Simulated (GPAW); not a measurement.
Runs of GPAW 26.7.0 on PbO (Litharge). The structure is tetragonal, space group P4/nmm (No. 129). The conventional cell has a = 4.016 Å, b = 4.016 Å, c = 5.043 Å, α = 90.00°, β = 90.00°, γ = 90.00°. Pb (site symmetry 4mm) is surrounded by 4 O at 2.34 Å. Around O (site symmetry -4m2) lie 4 Pb at 2.34 Å. 

```tsv
task	level	potentials or basis	cell	k mesh	cutoff (eV)	smearing	response ecut	maxiter	response k mesh	response bands	kernels	gap on the mesh (eV)	pressure (GPa)	largest force (eV/Å)
dielectric tensor	PBE	GPAW PAW data sets (gpaw-data 1.2.1), pw	P4/nmm, 20.34 Å³/atom	5 × 5 × 4	650	fermi-dirac 0.001 eV	80 eV	150	6 × 6 × 5	60	["RPA"]	1.62	-	-
single point	PBE	GPAW PAW data sets (gpaw-data 1.2.1), pw	P4/nmm, 19.94 Å³/atom	7 × 7 × 6	800	gaussian 0.05 eV	-	150	-	-	-	1.39	(b)	0.08
single point	PBE	GPAW PAW data sets (gpaw-data 1.2.1), pw	P4/nmm, 19.94 Å³/atom	6 × 6 × 5	600	fermi-dirac 0.05 eV	-	120	-	-	-	1.13	0.0	0.08
single point	PBEsol	PAW data sets generated in the run's folder for this functional, pw	atoms moved at random, drawn with an rms of 0.05 Å	7 × 7 × 6	800	fermi-dirac 0.05 eV	-	150	-	-	-	1.29	-1.9	0.63
single point	PBE	GPAW PAW data sets (gpaw-data 1.2.1), pw	P4/nmm, 19.94 Å³/atom	5 × 5 × 4	650	fermi-dirac 0.05 eV	-	120	-	-	-	(c)	1.2	0.08
dielectric tensor	PBE	GPAW PAW data sets (gpaw-data 1.2.1), pw	P4/nmm, 21.14 Å³/atom	5 × 5 × 4	650	fermi-dirac 0.001 eV	80 eV	150	6 × 6 × 5	60	["RPA"]	1.66	-	-
dielectric tensor	PBE	GPAW PAW data sets (gpaw-data 1.2.1), pw	P4/nmm, 20.74 Å³/atom	5 × 5 × 4	650	fermi-dirac 0.001 eV	80 eV	150	6 × 6 × 5	60	["RPA"]	(a)	-	-
```

Alike in all rows: no spin polarisation.

Problem. Estimate the missing entries.

Solution. (a) 1.64; (b) 2.3; (c) 1.59.

Caveats: spin-orbit coupling is left out, which as a rule narrows the gap of such compounds by several tenths of an eV; an odd mesh through Γ misses points on the zone boundary, where band edges often lie; the long-wavelength limit can be off by a per cent or two (some runs); the cutoff is short for stress and forces, so pressures can be off by a GPa or more (some runs).

A k mesh can miss the band edges, and the runs leave out spin-orbit coupling on Pb.

Run times: 7 timed runs behind this (inputs of 4 atoms) needed 57 s to 5.9 min of wall time each (median 3.2 min), on 1 to 4 threads or MPI ranks of various Arm Neoverse and Intel Xeon processors. Of these: PBE single point (3 runs), 57 to 85 s each on one thread; PBEsol single point, 3.2 min on 4 MPI ranks. Each time covers all that its run computed. The hosts were shared, so the times are rough.
